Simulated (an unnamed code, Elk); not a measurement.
**P: a sweep of one setting**

```
P
1.0
     4.27290    0.00000    0.00000
     0.00000    4.27290    0.00000
     0.00000    0.00000    4.37800
P
1
Direct
  0.00000 0.00000 0.00000
```

The cell comes from COD entry 1534547, which wasn't checked; take it as a given geometry.

Sphere radii of the base run: P 2.20 bohr.

The calculation used Elk 11.2.3 with local patches, DFT, PBE, all-electron APW+lo, Dirac cores, scalar-relativistic bands.

Sampling and basis: a Γ-centred 7×7×7 k mesh, Fermi–Dirac smearing of 0.0816 eV, R·Kmax = 8 on the mean sphere radius, lmax = 10, no spin polarisation; Elk's stock basis has no local orbital for empty d or f shells, so empty levels can lie too high; the unnamed code's LAPW agrees with Elk's plain run of this crystal in finding no gap (where the two part, Elk's levels and gaps are left out). One setting is then changed at a time.

```tsv
basis extension	free energy less the base's (meV/atom)	P 1s below the Fermi level (eV)	charge in the sphere of P (e)	loops	basis size at Γ
as above (base)	0.0	2079.06	12.861	15	466
conduction local orbitals added	-7.0	2078.98	12.858	15	530
nxoapwlo = 1 (LAPW in place of APW)	-7.3	2078.98	12.858	15	466
nxlo = 2 with conduction local orbitals	-7.5	2078.98	12.858	15	542
linearisation energies follow the Fermi level	-7.3	2078.99	12.858	15	466
```

Wall-clock: unnamed code, 4.7 s, on one thread (processor not recorded). The unnamed code was a development build.
